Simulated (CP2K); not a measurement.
Runs of CP2K 2026.2 on CuO. The typed cell holds 4 atoms: a = 2.988 Å, b = 2.816 Å, c = 5.493 Å, α = 74.89°, β = 74.25°, γ = 66.24°. The cell comes from a database or a generator and needn't be the stable form of this composition.

```csv
potentials or basis,ADDED_MOS,gap on the mesh (eV),pressure (GPa),largest force (eV/Å)
"GTH_POTENTIALS Cu GTH-PBE-q11, O GTH-PBE-q6; DZVP-MOLOPT-SR-GTH basis",[20],none,-1.4,1.81
"POTENTIAL_UZH Cu GTH-PBE-q11, O GTH-PBE-q6; TZVP-MOLOPT-PBE-GTH basis",[20],none,-1.4,1.79
"POTENTIAL_UZH Cu GTH-PBE-q11, O GTH-PBE-q6; DZVP-MOLOPT-PBE-GTH basis",[20],none,-0.9,1.79
"GTH_POTENTIALS Cu GTH-PBE-q11, O GTH-PBE-q6; SZV-MOLOPT-SR-GTH basis",[9],none,(a),(b)
"POTENTIAL_UZH Cu GTH-PBE-q11, O GTH-PBE-q6; ccGRB-D basis",[20],none,0.9,1.99
```

Alike in all rows: task single point; level PBE; no spin polarisation; cell all atoms moved at random; k mesh 10 × 10 × 5; smearing fermi-dirac 0.05 eV.

Estimate the missing entries.

(a) 4.6; (b) 2.05.

Caveats: the basis of atomic orbitals isn't converged, which shifts pressures, moduli and gaps; the run has no spin polarisation; semilocal functionals often make such compounds metallic where correlation or magnetic order opens a gap, which also shifts bond lengths; forces of over 1 eV/Å show positions far from the minimum, so gaps and moduli don't describe the material at rest; a minimal basis gives rough bond lengths, pressures and levels (some runs).

A gap of «none» marks a metal or a gap under the smearing width.

Time and hardware: 5 timed runs behind this (PBE single point; inputs of 4 atoms) took 34 s to 2.9 min of wall time each (median 1.7 min), on 2 MPI ranks of Arm Neoverse V1. Launch command: `OMP_NUM_THREADS=1 mpirun -n 2 cp2k.psmp -i cuo_scf.inp -o cuo_scf.out`. The hosts were shared with other jobs, which can slow a run.
